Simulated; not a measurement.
NbTe2 under changes of volume

One of the cells (28.563 Å³/atom); the others are scaled copies at fixed shape and fractional positions:

```
Te Nb
1.0
     3.72046    0.00000    0.00000
    -1.86023    3.22202    0.00000
     0.00000    0.00000    7.14827
Te Nb
2 1
Direct
  0.33333 0.66667 0.25437
  0.66667 0.33333 0.74563
  0.00000 0.00000 0.00000
```

Measurements of this composition are mostly on another form, of space group No. 12.

* Program: an electronic-structure code
* Functional: r2SCAN
* Potentials or basis: built-in PAW
* Cutoff: 500 eV (not typed: the program's choice for these potentials)
* k mesh: 8 × 8 × 4
* Occupations: fermi-dirac, width 0.05 eV
* Spin: no spin polarisation

```csv
volume (Å³/atom),energy over the lowest point (meV/atom),pressure (GPa),largest force (eV/Å)
26.849,?,?,?
27.421,6.93,2.8,0.425
27.992,0.43,1.0,0.163
28.563,0.00,-0.6,0.080
29.134,5.03,-2.1,0.306
29.706,14.96,-3.4,0.516
30.277,29.28,-4.5,0.712
```

Problem. What does the run at 26.849 Å³/atom give?

Solution. Energy over the lowest point 20.19 meV/atom; pressure 4.8 GPa; largest force 0.707 eV/Å.

Worked out: A Birch-Murnaghan fit of order 3 (a polynomial in V^(-2/3)) to the other rows has its minimum at 28.32 Å³/atom with B0 = V·E''(V) = 79 GPa and B' = 4.4 at fixed shape and positions, which overstates the stiffness. It gives 20.23 meV/atom at 26.849 Å³/atom, against the run's 20.19, and -dE/dV = 4.7 GPa, against 4.8.

Energies are extrapolated to zero smearing.

Caveats: the PAW data sets come from PBE, with cores solved anew for the run's functional, which leaves a small shift of forces and pressure.

Cost: 7 timed runs behind this (r2SCAN single point; inputs of 3 atoms) needed 3.9 to 6.2 s of wall time each (median 4.7 s), on 2 threads of AMD EPYC 7R13 (Zen 3). Launch command: `dft run input.yaml --threads 2 --pin off --max-ram 5632MiB --backend cpu --events-out ev --progress --plain --runs-dir out`. The hosts were shared, so the times are rough. The program was a development build.
